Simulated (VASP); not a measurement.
# FeNi (Tetrataenite) (P4/mmm) in VASP: further runs

Runs on FeNi (Tetrataenite). Level: PBE. Tasks: single point.

Program: VASP 6.6.1. These are calculated values, not measurements. Logs are shortened: lines on timing, memory, paths and dates and some standing lists are left out, and cuts for length are marked.

## 1. Starting point

It takes space group P4/mmm (No. 123, tetragonal). The conventional cell has a = 2.533 Å, b = 2.533 Å, c = 3.582 Å, α = 90.00°, β = 90.00°, γ = 90.00°. Ni (site symmetry 4/mmm) is surrounded by 8 Fe at 2.53 Å and 4 Ni at 2.53 Å. Around Fe (site symmetry 4/mmm) lie 8 Ni at 2.53 Å and 4 Fe at 2.53 Å.

## 2. Single point, PBE, collinear spin, ferromagnetic start

Contents of INCAR:

```
SYSTEM = FeNi
PREC = Accurate
ENCUT = 280
EDIFF = 1E-6
ISMEAR = 0
SIGMA = 0.15
LREAL = .False.
LASPH = .True.
NELM = 100
ALGO = Normal
ISIF = 2
LWAVE = .False.
LCHARG = .False.
ISPIN = 2
MAGMOM = 1 3
LORBIT = 11
LMAXMIX = 4
GGA = PE
NBANDS = 20
ADDGRID = .False.
```

Contents of KPOINTS:

```
Automatic mesh
0
Gamma
  16 16 11
  0 0 0
```

Contents of POSCAR:

```
FeNi
1.0
    2.5330000000      0.0000000000      0.0000000000
    0.0000000000      2.5330000000      0.0000000000
    0.0000000000      0.0000000000      3.5820000000
Ni Fe
1 1
Direct
    0.5000000000      0.5000000000      0.5000000000
    0.0000000000      0.0000000000      0.0000000000
```

Potentials or basis: VASP PAW PBE potentials, release 64 (Ni, Fe).

On the command line:

```console
> cat potpaw_PBE.64/Ni/POTCAR potpaw_PBE.64/Fe/POTCAR > POTCAR
> mpirun -np 1 vasp_std > vasp.out
```

OUTCAR:

```text
SYSTEM = FeNi
   PREC = Accurate
   ENCUT = 280
   EDIFF = 1E-6
   ISMEAR = 0
   LREAL = .False.
   LASPH = .True.
   NELM = 100
   ISIF = 2
   ISPIN = 2
   LORBIT = 11
   GGA = PE

 Found    270 irreducible k-points:

 Following reciprocal coordinates:
            Coordinates               Weight
  0.000000  0.000000  0.000000      1.000000
  0.062500  0.000000  0.000000      4.000000
  0.125000  0.000000  0.000000      4.000000
  0.187500  0.000000  0.000000      4.000000
  0.250000  0.000000  0.000000      4.000000
  0.312500  0.000000  0.000000      4.000000
   k-points           NKPTS =    270   k-points in BZ     NKDIM =    270   number of bands    NBANDS=     20
   number of dos      NEDOS =    301   number of ions     NIONS =      2
   total plane-waves  NPLWV =   3920
   dimension x,y,z NGX =    14 NGY =   14 NGZ =   20
   dimension x,y,z NGXF=    28 NGYF=   28 NGZF=   40
   ions per type =               1   1
   NGX,Y,Z   is equivalent  to a cutoff of   9.19,  9.19,  9.28 a.u.
   NGXF,Y,Z  is equivalent  to a cutoff of  18.38, 18.38, 18.56 a.u.
 SYSTEM =  FeNi
   PREC   = accura    normal or accurate (medium, high low for compatibility)
   ISTART =      0    job   : 0-new  1-cont  2-samecut
   ICHARG =      2    charge: 1-file 2-atom 10-const
   ISPIN  =      2    spin polarized calculation?
   LNONCOLLINEAR =      F non collinear calculations
   LSORBIT =      F    spin-orbit coupling
   LASPH  =      T    aspherical Exc in radial PAW
   ENCUT  =  280.0 eV  20.58 Ry    4.54 a.u.   3.46  3.46  4.89*2*pi/ulx,y,z
   NELM   =    100;   NELMIN=  2; NELMDL= -5     # of ELM steps
   EDIFF  = 0.1E-05   stopping-criterion for ELM
[... 12 lines left out ...]
   EMIN   =  10.00;   EMAX   =-10.00  energy-range for DOS
   EFERMI =   0.00;   METHOD = LEGACY
   ISMEAR =     0;   SIGMA  =   0.15  broadening in eV -4-tet -1-fermi 0-gaus
   EFERMI_NEDOS =   21; number of points for ismear=-14 and -15
   IALGO  =     38    algorithm
[... 12 lines left out ...]
   LRPA    =     F    only Hartree local field effects (RPA)
 spin polarized calculation
 Gauss-broadening in eV      SIGMA  =   0.15
  energy-cutoff  :      280.00
  volume of cell :       22.98
 maximum number of plane-waves:       258
 NGX is ok and might be reduce to    14
   NGX =  7   NGY =  7   NGZ =  9

 number of electron      17.9999995 magnetization       3.2800912

 Free energy of the ion-electron system (eV)
  ---------------------------------------------------
  ext. energy  EPLUGINS =         0.00000000
  ---------------------------------------------------
  free energy    TOTEN  =       -13.85224614 eV

  energy without entropy =      -13.83777558  energy(sigma->0) =      -13.84501086

 E-fermi :   7.3618     XC(G=0): -12.9894

 val. band max:        7.3615301607   @ k =   0.4375   0.0625   0.4545
 cond. band min:       7.3630734442   @ k =   0.1875   0.1250   0.4545
 fundamental gap:      0.0015432834
 Fermi energy:         7.3617994815

 spin component 1

 k-point     1 :       0.0000    0.0000    0.0000
  band No.  band energies     occupation
      1      -1.3511      1.00000
      2       2.3720      1.00000
      3       3.0238      1.00000
      4       4.8196      1.00000
      5       4.8196      1.00000
      6       4.8498      1.00000
[... 12 lines left out ...]
     19      33.9006      0.00000
     20      33.9345      0.00000

 k-point     2 :       0.0625    0.0000    0.0000
  band No.  band energies     occupation
      1      -1.2515      1.00000
      2       2.4247      1.00000
      3       3.0606      1.00000
      4       4.7849      1.00000
      5       4.8396      1.00000
      6       4.8752      1.00000
[... 12 lines left out ...]
     19      32.6814      0.00000
     20      33.2116      0.00000

 k-point     3 :       0.1250    0.0000    0.0000
  band No.  band energies     occupation
      1      -0.9566      1.00000
      2       2.5748      1.00000
      3       3.1675      1.00000
      4       4.6954      1.00000
      5       4.9035      1.00000
      6       4.9476      1.00000
[... 12 lines left out ...]
     19      32.4973      0.00000
     20      32.6620      0.00000

 k-point     4 :       0.1875    0.0000    0.0000
  band No.  band energies     occupation
      1      -0.4787      1.00000
      2       2.8006      1.00000
      3       3.3310      1.00000
      4       4.5616      1.00000
      5       5.0068      1.00000
      6       5.0228      1.00000
[... 12 lines left out ...]
     19      32.8473      0.00000
     20      35.1029      0.00000

 k-point     5 :       0.2500    0.0000    0.0000
  band No.  band energies     occupation
      1       0.1595      1.00000
      2       3.0739      1.00000
      3       3.5215      1.00000
      4       4.4016      1.00000
      5       5.0385      1.00000
      6       5.1448      1.00000
[... 12 lines left out ...]
     19      33.4766      0.00000
     20      34.7927      0.00000

 k-point     6 :       0.3125    0.0000    0.0000
  band No.  band energies     occupation
      1       0.9205      1.00000
      2       3.3651      1.00000
      3       3.6859      1.00000
      4       4.2344      1.00000
      5       4.8528      1.00000
      6       4.9661      1.00000
[... 12 lines left out ...]
     19      33.4700      0.00000
     20      34.3810      0.00000

 [... further k-points ...]

 spin component 2

 k-point     1 :       0.0000    0.0000    0.0000
  band No.  band energies     occupation
      1      -1.2738      1.00000
      2       3.5270      1.00000
      3       4.2065      1.00000
      4       6.0554      1.00000
      5       6.0554      1.00000
      6       6.4989      1.00000
[... 12 lines left out ...]
     19      34.1526      0.00000
     20      34.1558      0.00000

 k-point     2 :       0.0625    0.0000    0.0000
  band No.  band energies     occupation
      1      -1.1740      1.00000
      2       3.5835      1.00000
      3       4.2395      1.00000
      4       6.0088      1.00000
      5       6.0727      1.00000
      6       6.5292      1.00000
[... 12 lines left out ...]
     19      32.9059      0.00000
     20      33.5318      0.00000

 k-point     3 :       0.1250    0.0000    0.0000
  band No.  band energies     occupation
      1      -0.8778      1.00000
      2       3.7457      1.00000
      3       4.3333      1.00000
      4       5.8830      1.00000
      5       6.1261      1.00000
      6       6.6128      1.00000
[... 12 lines left out ...]
     19      32.8748      0.00000
     20      32.9146      0.00000

 k-point     4 :       0.1875    0.0000    0.0000
  band No.  band energies     occupation
      1      -0.3957      1.00000
      2       3.9925      1.00000
      3       4.4693      1.00000
      4       5.6974      1.00000
      5       6.2091      1.00000
      6       6.6675      1.00000
[... 12 lines left out ...]
     19      32.9356      0.00000
     20      35.3128      0.00000

 k-point     5 :       0.2500    0.0000    0.0000
  band No.  band energies     occupation
      1       0.2540      1.00000
      2       4.2932      1.00000
      3       4.6107      1.00000
      4       5.4834      1.00000
      5       6.3132      1.00000
      6       6.5312      1.00000
[... 12 lines left out ...]
     19      33.5111      0.00000
     20      34.8232      0.00000

 k-point     6 :       0.3125    0.0000    0.0000
  band No.  band energies     occupation
      1       1.0419      1.00000
      2       4.6037      1.00000
      3       4.7027      1.00000
      4       5.2743      1.00000
      5       6.3960      1.00000
      6       6.4250      1.00000
[... 12 lines left out ...]
     19      33.5021      0.00000
     20      34.3983      0.00000

 [... further k-points ...]
[... 5 lines left out ...]
  --------------------------------------------------------------------------------------
  -------------------------------------------------------------------------------------
  Total       -0.7272741     -0.7272741     -0.5825039     -0.0000000      0.0000000      0.0000000
  in kB      -50.7005585    -50.7005585    -40.6081727     -0.0000000      0.0000000      0.0000000
  external PRESSURE =     -47.3364299 kB  Pullay stress =       0.0000000 kB

 VOLUME and BASIS-vectors are now :
 -----------------------------------------------------------------------------
  energy-cutoff  :      280.00
  volume of cell :       22.98
      direct lattice vectors                 reciprocal lattice vectors
     2.533000000  0.000000000  0.000000000     0.394788788  0.000000000  0.000000000
     0.000000000  2.533000000  0.000000000     0.000000000  0.394788788  0.000000000
     0.000000000  0.000000000  3.582000000     0.000000000  0.000000000  0.279173646

 POSITION                                       TOTAL-FORCE (eV/Angst)
 -----------------------------------------------------------------------------------
      1.26650      1.26650      1.79100         0.000000      0.000000      0.000000
      0.00000      0.00000      0.00000         0.000000      0.000000      0.000000
 -----------------------------------------------------------------------------------
    total drift:                                0.000000     -0.000000     -0.000000

  FREE ENERGIE OF THE ION-ELECTRON SYSTEM (eV)
  ---------------------------------------------------
  free  energy   TOTEN  =       -13.8522461438 eV

  energy  without entropy=      -13.8377755773  energy(sigma->0) =      -13.84501086

 total charge

# of ion       s       p       d       tot
------------------------------------------
    1        0.507   0.512   8.299   9.319
    2        0.466   0.488   6.169   7.123
--------------------------------------------------
tot          0.973   1.000  14.469  16.442

 magnetization (x)

# of ion       s       p       d       tot
------------------------------------------
    1       -0.028  -0.065   0.723   0.630
    2        0.001  -0.023   2.693   2.670
--------------------------------------------------
tot         -0.028  -0.088   3.416   3.300
```

It took 38 s on 1 thread of Intel Xeon 6975P-C (Granite Rapids), shared host; peak memory 0.19 GiB.

These settings aren't checked as converged: the numbers below hold their error.

Results:

```yaml
Free_energy: -13.8522 eV
Band_gap_on_the_k_mesh: none (metal or under the smearing width)
Net_moment: 3.28 μB per cell
Site_moments: Ni +0.63; Fe +2.67 μB
Valence_electrons_inside_the_program's_atomic_spheres: Ni 9.32; Fe 7.12
```

Caveat: the cutoff is under 1.25 times the usual one of these potentials, so pressure, stress and relaxed cells hold a basis-set (Pulay) error.

## 3. Single point, PBE, collinear spin, ferromagnetic start

INCAR is that of step 2.

KPOINTS is that of step 2.

Contents of POSCAR:

```
FeNi
1.0
    2.5330000000      0.0000000000      0.0000000000
    0.0000000000      2.5330000000      0.0000000000
    0.0000000000      0.0000000000      3.5820000000
Ni Fe
1 1
Direct
    0.5339710000      0.5117440000      0.5320560000
   -0.0338950000     -0.0032900000      0.0206200000
```

Potentials or basis: VASP PAW PBE potentials, release 64 (Ni, Fe).

On the command line:

```console
> cat potpaw_PBE.64/Ni/POTCAR potpaw_PBE.64/Fe/POTCAR > POTCAR
> mpirun -np 1 vasp_std > vasp.out
```

OUTCAR:

```text
SYSTEM = FeNi
   PREC = Accurate
   ENCUT = 280
   EDIFF = 1E-6
   ISMEAR = 0
   LREAL = .False.
   LASPH = .True.
   NELM = 100
   ISIF = 2
   ISPIN = 2
   LORBIT = 11
   GGA = PE

 Found   1410 irreducible k-points:

 Following reciprocal coordinates:
            Coordinates               Weight
  0.000000  0.000000  0.000000      1.000000
  0.062500  0.000000  0.000000      2.000000
  0.000000  0.062500  0.000000      2.000000
  0.125000  0.000000  0.000000      2.000000
  0.000000  0.125000  0.000000      2.000000
  0.187500  0.000000  0.000000      2.000000
   k-points           NKPTS =   1410   k-points in BZ     NKDIM =   1410   number of bands    NBANDS=     20
[... 371 lines left out ...]
 -----------------------------------------------------------------------------
  energy-cutoff  :      280.00
  volume of cell :       22.98
      direct lattice vectors                 reciprocal lattice vectors
     2.533000000  0.000000000  0.000000000     0.394788788  0.000000000  0.000000000
     0.000000000  2.533000000  0.000000000     0.000000000  0.394788788  0.000000000
     0.000000000  0.000000000  3.582000000     0.000000000  0.000000000  0.279173646

 POSITION                                       TOTAL-FORCE (eV/Angst)
 -----------------------------------------------------------------------------------
      1.35255      1.29625      1.90582        -0.695040     -0.159458     -0.355836
      2.44714      2.52467      0.07386         0.695040      0.159458      0.355836
 -----------------------------------------------------------------------------------
    total drift:                               -0.001171      0.001087      0.000980

  FREE ENERGIE OF THE ION-ELECTRON SYSTEM (eV)
  ---------------------------------------------------
  free  energy   TOTEN  =       -13.7829093151 eV

  energy  without entropy=      -13.7678305643  energy(sigma->0) =      -13.77536994

 total charge

# of ion       s       p       d       tot
------------------------------------------
    1        0.511   0.515   8.304   9.330
    2        0.470   0.490   6.178   7.138
--------------------------------------------------
tot          0.980   1.005  14.482  16.468

 magnetization (x)

# of ion       s       p       d       tot
------------------------------------------
    1       -0.028  -0.064   0.728   0.635
    2        0.000  -0.023   2.683   2.660
--------------------------------------------------
tot         -0.028  -0.087   3.411   3.295
```

Run time: 3.2 min. Hardware: 1 thread of Intel Xeon 6975P-C (Granite Rapids), shared host; peak memory 0.5 GiB.

The run converged, but some of its settings lie outside the range that counts as converged, so its numbers aren't taken as properties of the crystal.

What came out:

* Free energy: -13.7829 eV
* Largest force: 0.797 eV/Å
* Band gap on the k mesh: none (metal or under the smearing width)
* Net moment: 3.28 μB per cell
* Site moments: Ni +0.64; Fe +2.66 μB
* Valence electrons inside the program's atomic spheres: Ni 9.33; Fe 7.14

Caveat: the cutoff is under 1.25 times the usual one of these potentials, so pressure, stress and relaxed cells hold a basis-set (Pulay) error.

## 4. Single point, PBE, collinear spin, ferromagnetic start

Changes to INCAR since step 3:

```diff
@@ -2,3 +2,3 @@
 PREC = Accurate
-ENCUT = 280
+ENCUT = 400
 EDIFF = 1E-6
```

KPOINTS is that of step 3.

Contents of POSCAR:

```
FeNi
1.0
    2.5330000000      0.0000000000      0.0000000000
    0.0000000000      2.5330000000      0.0000000000
    0.0000000000      0.0000000000      3.5820000000
Ni Fe
1 1
Direct
    0.5000000000      0.5000000000      0.5000000000
    0.0000000000      0.0000000000      0.0000000000
```

On the command line:

```console
> cat potpaw_PBE.64/Ni/POTCAR potpaw_PBE.64/Fe/POTCAR > POTCAR
> mpirun -np 1 vasp_std > vasp.out
```

It took 76 s on 1 thread of Intel Xeon 6975P-C (Granite Rapids), shared host; peak memory 0.24 GiB.

These settings aren't checked as converged: the numbers below hold their error.

What came out:

- Free energy: -13.8476 eV
- Pressure: -3.3 GPa
- Band gap on the k mesh: none (metal or under the smearing width)
- Net moment: 3.28 μB per cell
- Site moments: Ni +0.63; Fe +2.67 μB
- Valence electrons inside the program's atomic spheres: Ni 9.32; Fe 7.12

## 5. The reference run

An earlier run on the cell as given: functional PBE; potentials or basis VASP PAW PBE potentials, release 64 (Ni, Fe); cutoff 520 eV; k mesh 10 × 10 × 8; occupations fermi-dirac, width 0.05 eV; collinear spin, ferromagnetic start; starting moments [1.0, 3.0] μB.

* Pressure: -2.6 GPa
* Band gap on the k mesh: none (metal or under the smearing width)
* Net moment: 3.31 μB per cell
* Site moments: Ni +0.64; Fe +2.69 μB
* Valence electrons inside the program's atomic spheres: Ni 9.32; Fe 7.12
